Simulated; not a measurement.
SrCl2 under changes of volume

One of the cells (28.299 Å³/atom); the others are scaled copies at fixed shape and fractional positions:

```
Sr Cl
1.0
     0.00000    3.48835    3.48835
     3.48835    0.00000    3.48835
     3.48835    3.48835    0.00000
Sr Cl
1 2
Direct
  0.00000 0.00000 0.00000
  0.75000 0.75000 0.75000
  0.25000 0.25000 0.25000
```

- Program: an electronic-structure code
- Functional: PBE
- Potentials or basis: all-electron LAPW, scalar-relativistic
- Cutoff: 156 eV (chosen from the basis error)
- Basis error allowed: 0.001 eV/atom
- k mesh: 7 × 7 × 7
- Occupations: fermi-dirac, width 0.05 eV
- Spin: no spin polarisation

| volume (Å³/atom) | energy over the lowest point (meV/atom) | pressure (GPa) | gap on the mesh (eV) |
| --- | --- | --- | --- |
| 26.601 | ? | ? | ? |
| 27.167 | 14.96 | 2.7 | 5.54 |
| 27.733 | 7.08 | 1.8 | 5.46 |
| 28.299 | 2.20 | 1.0 | 5.38 |
| 28.865 | 0.00 | 0.3 | 5.30 |
| 29.431 | 0.22 | -0.4 | 5.22 |
| 29.997 | 2.61 | -1.0 | 5.15 |

Question: What does the run at 26.601 Å³/atom give?

Answer: Energy over the lowest point 26.18 meV/atom; pressure 3.7 GPa; gap on the mesh 5.58 eV.

Worked out: A Birch-Murnaghan fit of order 3 (a polynomial in V^(-2/3)) to the other rows has its minimum at 29.09 Å³/atom with B0 = V·E''(V) = 34 GPa and B' = 4.5. It gives 26.17 meV/atom at 26.601 Å³/atom, against the run's 26.18, and -dE/dV = 3.7 GPa, against 3.7. A straight line through the other rows of the gap, of slope -3.97 eV per unit of ln V, extrapolates to 5.62 eV, against the run's 5.58.

Energies are extrapolated to zero smearing.

Caveats: an odd mesh through Γ misses points on the zone boundary, where band edges often lie. Spin-orbit coupling on Sr is left out.

Time and hardware: 7 timed runs behind this (PBE single point; inputs of 3 atoms) took 3.2 to 3.9 s of wall time each (median 3.5 s), on 2 threads of Arm Neoverse V2. Launch command: `dft run input.yaml --threads 2 --pin off --max-ram 6144MiB --backend cpu --events-out ev --progress --plain --runs-dir out`. The hosts were shared, and the program was a development build.
